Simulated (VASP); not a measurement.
# Te2Pt (Moncheite) (P-3m1) in VASP: settings compared, part 2 of 2

VASP 6.6.1.

## Step 3: Band structure, PBE, spin-orbit coupling, no magnetisation

INCAR

```
ALGO     = Normal         # electronic algorithm
EDIFF    = 1E-6           # SCF threshold, eV
ENCUT    = 520            # plane-wave cutoff, eV
GGA      = PE             # functional
GGA_COMPAT= False        
ISIF     = 2              # what is computed and relaxed
ISMEAR   = 1              # smearing method
KPAR     = 4            
LASPH    = True           # aspherical terms in the spheres
LCHARG   = False          # write CHGCAR
LMAXMIX  = 4              # l up to which the mixer works
LNONCOLLINEAR= True           # non-collinear magnetism
LORBIT   = 11             # projections on sites
LREAL    = False          # projectors in reciprocal space
LSORBIT  = True           # spin-orbit coupling
LWAVE    = False          # write WAVECAR
MAGMOM   = 0 0 0 0 0 0 0 0 0 # initial moments
NELM     = 80             # most SCF steps
PREC     = Accurate       # precision mode
SIGMA    = 0.1            # smearing width, eV
```

KPOINTS

```
k-points
0
Gamma
  12 12 7
```

POSCAR

```
Te2Pt                                   
1.0
    4.0505954752     -0.0000000000      0.0000000000
   -2.0252977376      3.5079185821     -0.0000000000
    0.0000000000      0.0000000000      5.0784468825
  Te              Pt            
     2     1
Direct
     0.3333333332999970    0.6666666667000030    0.2677311645171889
     0.6666666667000030    0.3333333332999970    0.7322688354828112
     0.0000000000000000    0.0000000000000000    0.0000000000000000
```

KPOINTS_OPT is that of step 2.

Potentials or basis: VASP PAW PBE potentials, release 64 (Te, Pt).

The run is started by

```sh
$ cat potpaw_PBE.64/Te/POTCAR potpaw_PBE.64/Pt/POTCAR > POTCAR
$ mpirun -np 4 vasp_ncl > vasp.out
```

OUTCAR:

```text
EDIFF = 1E-6
   ENCUT = 520
   GGA = PE
   ISIF = 2
   ISMEAR = 1
   LASPH = True
   LNONCOLLINEAR = True
   LORBIT = 11
   LREAL = False
   LSORBIT = True
   NELM = 80
   PREC = Accurate

 ion  position               nearest neighbor table
   1  0.333  0.667  0.268-   3 2.71   3 2.71   3 2.71   2 3.32   2 3.32   2 3.32   2 3.59   2 3.59
                             2 3.59
   2  0.667  0.333  0.732-   3 2.71   3 2.71   3 2.71   1 3.32   1 3.32   1 3.32   1 3.59   1 3.59
                             1 3.59
   3  0.000  0.000  0.000-   1 2.71   2 2.71   2 2.71   1 2.71   2 2.71   1 2.71

  LATTYP: Found a hexagonal cell.
 ALAT       =     4.0505954752
 C/A-ratio  =     1.2537531614

  Lattice vectors:

 A1 = (   4.0505954752,   0.0000000000,   0.0000000000)
 A2 = (  -2.0252977376,   3.5079185821,   0.0000000000)
 A3 = (   0.0000000000,   0.0000000000,   5.0784468825)

Analysis of symmetry for initial positions (statically):
=====================================================================
 Subroutine PRICEL returns:
 Original cell was already a primitive cell.

 Routine SETGRP: Setting up the symmetry group for a
 hexagonal supercell.

 Subroutine GETGRP returns: Found 12 space group operations
 (whereof 12 operations were pure point group operations)
 out of a pool of 24 trial point group operations.

The static configuration has the point symmetry D_3d.

Analysis of symmetry for dynamics (positions and initial velocities):
=====================================================================
 Subroutine PRICEL returns:
 Original cell was already a primitive cell.

 Routine SETGRP: Setting up the symmetry group for a
 hexagonal supercell.

 Subroutine GETGRP returns: Found 12 space group operations
[... 991 lines left out ...]
     0.000000000  0.000000000  5.078446882     0.000000000  0.000000000  0.196910596

 POSITION                                       TOTAL-FORCE (eV/Angst)
 -----------------------------------------------------------------------------------
     -0.00000      2.33861      1.35966         0.000000      0.000000     -0.010324
      2.02530      1.16931      3.71879        -0.000000      0.000000      0.010324
      0.00000      0.00000      0.00000         0.000000      0.000000      0.000000
 -----------------------------------------------------------------------------------
    total drift:                                0.000000      0.000000      0.000000

  FREE ENERGIE OF THE ION-ELECTRON SYSTEM (eV)
  ---------------------------------------------------
  free  energy   TOTEN  =       -14.0398039858 eV

  energy  without entropy=      -14.0407926696  energy(sigma->0) =      -14.04013355

 Spin-Orbit-Coupling matrix elements

 Ion:    1  E_soc:     -0.1956963
 l=   1
     0.0000000    -0.0331926    -0.0305770
    -0.0331926     0.0000000    -0.0331926
    -0.0305770    -0.0331926     0.0000000
 l=   2
     0.0000000    -0.0000541     0.0000000    -0.0000541    -0.0002624
    -0.0000541     0.0000000    -0.0001714    -0.0000642    -0.0000541
     0.0000000    -0.0001714     0.0000000    -0.0001714     0.0000000
    -0.0000541    -0.0000642    -0.0001714     0.0000000    -0.0000541
    -0.0002624    -0.0000541     0.0000000    -0.0000541     0.0000000
 l=   3
     0.0000000     0.0000000     0.0000000     0.0000000     0.0000000     0.0000000     0.0000000
     0.0000000     0.0000000     0.0000000     0.0000000     0.0000000     0.0000000     0.0000000
     0.0000000     0.0000000     0.0000000     0.0000000     0.0000000     0.0000000     0.0000000
     0.0000000     0.0000000     0.0000000     0.0000000     0.0000000     0.0000000     0.0000000
[... 29 lines left out ...]
 l=   2
     0.0000000    -0.0165056     0.0000000    -0.0165056    -0.0580565
    -0.0165056     0.0000000    -0.0454010    -0.0195727    -0.0165056
     0.0000000    -0.0454010     0.0000000    -0.0454010     0.0000000
    -0.0165056    -0.0195727    -0.0454010     0.0000000    -0.0165056
    -0.0580565    -0.0165056     0.0000000    -0.0165056     0.0000000
 l=   3
     0.0000000     0.0000000     0.0000000     0.0000000     0.0000000     0.0000000     0.0000000
     0.0000000     0.0000000     0.0000000     0.0000000     0.0000000     0.0000000     0.0000000
     0.0000000     0.0000000     0.0000000     0.0000000     0.0000000     0.0000000     0.0000000
     0.0000000     0.0000000     0.0000000     0.0000000     0.0000000     0.0000000     0.0000000
     0.0000000     0.0000000     0.0000000     0.0000000     0.0000000     0.0000000     0.0000000
     0.0000000     0.0000000     0.0000000     0.0000000     0.0000000     0.0000000     0.0000000
     0.0000000     0.0000000     0.0000000     0.0000000     0.0000000     0.0000000     0.0000000

 total charge

# of ion       s       p       d       tot
------------------------------------------
    1        1.398   1.859   0.075   3.332
    2        1.398   1.859   0.075   3.332
    3        0.675   0.633   8.078   9.385
--------------------------------------------------
tot          3.470   4.351   8.228  16.050

 magnetization (x)

# of ion       s       p       d       tot
------------------------------------------
    1       -0.000   0.000   0.000  -0.000
    2       -0.000   0.000   0.000  -0.000
    3        0.000   0.000   0.000   0.000
--------------------------------------------------
tot         -0.000   0.000   0.000  -0.000

 magnetization (y)

# of ion       s       p       d       tot
------------------------------------------
    1       -0.000   0.000   0.000  -0.000
    2       -0.000   0.000   0.000  -0.000
    3        0.000   0.000  -0.000   0.000
--------------------------------------------------
tot         -0.000   0.000  -0.000  -0.000

 magnetization (z)

# of ion       s       p       d       tot
------------------------------------------
    1        0.000   0.000   0.000   0.000
    2        0.000   0.000   0.000   0.000
    3        0.000   0.000   0.000   0.000
--------------------------------------------------
tot          0.000   0.000   0.000   0.000
```

OSZICAR:

```text
N       E                     dE             d eps       ncg     rms          rms(c)
DAV:   1     0.115151020870E+03    0.11515E+03   -0.92875E+03  6720   0.127E+03
DAV:   2    -0.756391359721E+01   -0.12271E+03   -0.11755E+03  8220   0.227E+02
DAV:   3    -0.142927376551E+02   -0.67288E+01   -0.65619E+01  8196   0.518E+01
[... 23 lines left out ...]
       N       E                     dE             ncg
DAV:   1     0.268532683086E+05   -0.34982E+05     6060
DAV:   2     0.144289217737E+05   -0.12424E+05     7596
DAV:   3     0.137783197409E+05   -0.65060E+03     7146
DAV:   4     0.137664456617E+05   -0.11874E+02     7272
DAV:   5     0.137661861109E+05   -0.25955E+00     7174
DAV:   6     0.137661756830E+05   -0.10428E-01     7556
DAV:   7     0.137661753120E+05   -0.37098E-03     7174
DAV:   8     0.137661752934E+05   -0.18558E-04     5780
DAV:   9     0.137661752925E+05   -0.92473E-06     4434
```

stdout:

```text
POSCAR found type information on POSCAR TePt
 POSCAR found :  2 types and       3 ions
 scaLAPACK will be used
 LDA part: xc-table for (Slater+PW92), standard interpolation
 POSCAR, INCAR and KPOINTS ok, starting setup
 FFT: planning ... GRIDC
 FFT: planning ... GRID_SOFT
 FFT: planning ... GRID
 WAVECAR not read
 entering main loop
 Start KPOINTS_OPT (optional k-point list driver)
k-point batch [1-112\213]
k-point batch [113-213\213]
```

It took 2.3 min on 4 MPI ranks of AMD EPYC 9R45 (Zen 5), shared host; peak memory 0.73 GiB.

What came out:

- Free energy: -14.0398 eV
- Pressure: 4.1 GPa
- Largest force: 0.010 eV/Å
- Valence electrons inside the program's atomic spheres: Te 3.33; Pt 9.38

Forces on the atoms (eV/Å):
```
Te   0.000  0.000 -0.010
Te   0.000  0.000  0.010
Pt   0.000  0.000  0.000
```

## Step 4: Density of states, PBE

POSCAR is that of step 3.

INCAR.step1

```
PREC = Accurate
ENCUT = 520
EDIFF = 1E-6
ISMEAR = 1
SIGMA = 0.1
LREAL = F
LASPH = T
NELM = 80
ALGO = Normal
ISIF = 2
LWAVE = F
LCHARG = T
LMAXMIX = 4
GGA = PE
NBANDS = 18
KPAR = 4
```

KPOINTS.step1

```
Automatic mesh
0
Gamma
  12 12 7
```

INCAR.step2

```
PREC = Accurate
ENCUT = 520
EDIFF = 1E-6
ISMEAR = -5
SIGMA = 0.1
LREAL = F
LASPH = T
NELM = 80
ALGO = Normal
ISIF = 2
LWAVE = F
LCHARG = F
LMAXMIX = 4
GGA = PE
LORBIT = 11
NBANDS = 18
KPAR = 4
NEDOS = 1001
ICHARG = 11
```

KPOINTS.step2

```
Automatic mesh
0
Gamma
  18 18 11
```

Potentials or basis: VASP PAW PBE potentials, release 64 (Te, Pt).

The run is started by

```sh
$ cat potpaw_PBE.64/Te/POTCAR potpaw_PBE.64/Pt/POTCAR > POTCAR
$ cp INCAR.step1 INCAR
$ cp KPOINTS.step1 KPOINTS
$ mpirun -np 4 vasp_std > vasp.out
$ cp INCAR.step2 INCAR
$ cp KPOINTS.step2 KPOINTS
$ mpirun -np 4 vasp_std > vasp.out
```

OUTCAR:

```text
PREC = Accurate
   ENCUT = 520
   EDIFF = 1E-6
   ISMEAR = -5
   LREAL = F
   LASPH = T
   NELM = 80
   ISIF = 2
   GGA = PE
   LORBIT = 11
   ICHARG = 11

 ion  position               nearest neighbor table
   1  0.333  0.667  0.268-   3 2.71   3 2.71   3 2.71   2 3.32   2 3.32   2 3.32   2 3.59   2 3.59
                             2 3.59
   2  0.667  0.333  0.732-   3 2.71   3 2.71   3 2.71   1 3.32   1 3.32   1 3.32   1 3.59   1 3.59
                             1 3.59
   3  0.000  0.000  0.000-   1 2.71   2 2.71   2 2.71   1 2.71   2 2.71   1 2.71

[... 707 lines left out ...]
  Total        1.6852597      1.6852597      1.6767816      0.0000000     -0.0000000      0.0000000
  in kB       37.4177889     37.4177889     37.2295503      0.0000000     -0.0000000      0.0000000
  external PRESSURE =      37.3550427 kB  Pullay stress =       0.0000000 kB

 VOLUME and BASIS-vectors are now :
 -----------------------------------------------------------------------------
  energy-cutoff  :      520.00
  volume of cell :       72.16
      direct lattice vectors                 reciprocal lattice vectors
     4.050595475  0.000000000  0.000000000     0.246877282  0.142534665  0.000000000
    -2.025297738  3.507918582  0.000000000     0.000000000  0.285069330  0.000000000
     0.000000000  0.000000000  5.078446882     0.000000000  0.000000000  0.196910596

 POSITION                                       TOTAL-FORCE (eV/Angst)
 -----------------------------------------------------------------------------------
     -0.00000      2.33861      1.35966        -0.000000      0.000000     -0.060631
      2.02530      1.16931      3.71879         0.000000     -0.000000      0.060631
      0.00000      0.00000      0.00000         0.000000      0.000000      0.000000
 -----------------------------------------------------------------------------------
    total drift:                                0.000000     -0.000000     -0.000000

  FREE ENERGIE OF THE ION-ELECTRON SYSTEM (eV)
  ---------------------------------------------------
  free  energy   TOTEN  =       -13.5110602983 eV

  energy  without entropy=      -13.5110602983  energy(sigma->0) =      -13.51106030

 total charge

# of ion       s       p       d       tot
------------------------------------------
    1        1.398   1.858   0.075   3.331
    2        1.398   1.858   0.075   3.331
    3        0.671   0.620   8.093   9.385
--------------------------------------------------
tot          3.467   4.337   8.243  16.047
```

OUTCAR.step1:

```text
PREC = Accurate
   ENCUT = 520
   EDIFF = 1E-6
   ISMEAR = 1
   LREAL = F
[... 733 lines left out ...]
     -0.00000      2.33861      1.35966         0.000000     -0.000000     -0.022542
      2.02530      1.16931      3.71879        -0.000000      0.000000      0.022542
      0.00000      0.00000      0.00000         0.000000      0.000000      0.000000
 -----------------------------------------------------------------------------------
    total drift:                                0.000000     -0.000000     -0.000000

  FREE ENERGIE OF THE ION-ELECTRON SYSTEM (eV)
  ---------------------------------------------------
  free  energy   TOTEN  =       -13.5141422453 eV

  energy  without entropy=      -13.5149879689  energy(sigma->0) =      -13.51442415
```

OSZICAR.step1:

```text
N       E                     dE             d eps       ncg     rms          rms(c)
DAV:   1     0.102927968997E+03    0.10293E+03   -0.92965E+03  4048   0.104E+03
DAV:   2    -0.928064572612E+01   -0.11221E+03   -0.10852E+03  4996   0.193E+02
DAV:   3    -0.138177121555E+02   -0.45371E+01   -0.44921E+01  4770   0.386E+01
DAV:   4    -0.138755825807E+02   -0.57870E-01   -0.57842E-01  5034   0.483E+00
DAV:   5    -0.138767804483E+02   -0.11979E-02   -0.11978E-02  4844   0.650E-01    0.133E+01
DAV:   6    -0.136300319173E+02    0.24675E+00   -0.19534E+00  4268   0.115E+01    0.864E+00
DAV:   7    -0.135410867092E+02    0.88945E-01   -0.47120E-01  4138   0.636E+00    0.385E+00
DAV:   8    -0.135147880905E+02    0.26299E-01   -0.69301E-02  4374   0.215E+00    0.856E-01
DAV:   9    -0.135140937864E+02    0.69430E-03   -0.61199E-03  4492   0.596E-01    0.396E-01
DAV:  10    -0.135141578726E+02   -0.64086E-04   -0.91385E-04  4566   0.195E-01    0.786E-02
DAV:  11    -0.135141382317E+02    0.19641E-04   -0.12086E-04  4560   0.789E-02    0.375E-02
DAV:  12    -0.135141414193E+02   -0.31875E-05   -0.83816E-06  4666   0.173E-02    0.297E-02
DAV:  13    -0.135141422453E+02   -0.82605E-06   -0.25890E-06  4072   0.101E-02
   1 F= -.13514142E+02 E0= -.13514424E+02  d E =0.845724E-03
```

Wall time 50 s (4 MPI ranks of AMD EPYC 9R45 (Zen 5), shared host); peak memory 0.51 GiB.

Results:

| Item | Value |
| --- | --- |
| Valence electrons inside the program's atomic spheres | Te 3.33; Pt 9.38 |

States per cell in windows of 1 eV (zero at the Fermi level; states under -8 eV left out):
```
from (eV)  total  Pt3_d  Te1_p  Te2_p  Pt3_p  Pt3_s  Te1_d
     -8.0   0.07   0.01   0.01   0.01   0.00   0.01   0.00
     -7.0   1.91   0.37   0.25   0.25   0.03   0.20   0.00
     -6.0   3.47   1.51   0.38   0.38   0.06   0.09   0.01
     -5.0   2.95   1.55   0.23   0.23   0.05   0.08   0.01
     -4.0   4.31   2.94   0.19   0.19   0.07   0.11   0.02
     -3.0   2.42   0.98   0.28   0.28   0.14   0.04   0.01
     -2.0   2.05   0.47   0.35   0.35   0.15   0.02   0.01
     -1.0   0.89   0.16   0.16   0.16   0.06   0.01   0.01
      0.0   1.52   0.44   0.23   0.23   0.04   0.02   0.02
      1.0   1.77   0.41   0.34   0.34   0.04   0.03   0.02
      2.0   0.74   0.15   0.16   0.16   0.01   0.02   0.01
      3.0   1.12   0.08   0.09   0.09   0.04   0.20   0.05
      4.0   1.67   0.08   0.13   0.13   0.08   0.20   0.09
      5.0   1.42   0.08   0.07   0.07   0.09   0.05   0.10
      6.0   1.86   0.08   0.07   0.07   0.21   0.02   0.16
      7.0   2.32   0.08   0.12   0.12   0.24   0.04   0.22
```

Caveat: tetrahedron occupations give inexact forces and stress in metals. The run has no spin-orbit coupling, so splittings on Pt, Te are missing.

## Step 5: Summary

```tsv
task	level	spin	k mesh for the DOS	occupations for the DOS	pressure (GPa)	largest force (eV/Å)
band structure	r2SCAN	off	-	-	2.2	0.19
band structure	PBE	SOC, no magnetisation	-	-	4.1	0.01
density of states	PBE	off	18 × 18 × 11	tetrahedron	-	-
```

Alike in all rows: potentials or basis VASP PAW PBE potentials, release 64 (Te, Pt); cell as given; k mesh 12 × 12 × 7; cutoff (eV) 520; smearing methfessel-paxton 0.1 eV.

Caveats: the PAW data sets were made with another functional, which shifts forces and pressure a little (some runs); spin-orbit coupling is left out, which moves the levels of the heavy elements (some runs); tetrahedron occupations give inexact forces and stress in metals (some runs).

Absolute energies hang on the potentials; compare differences alone.
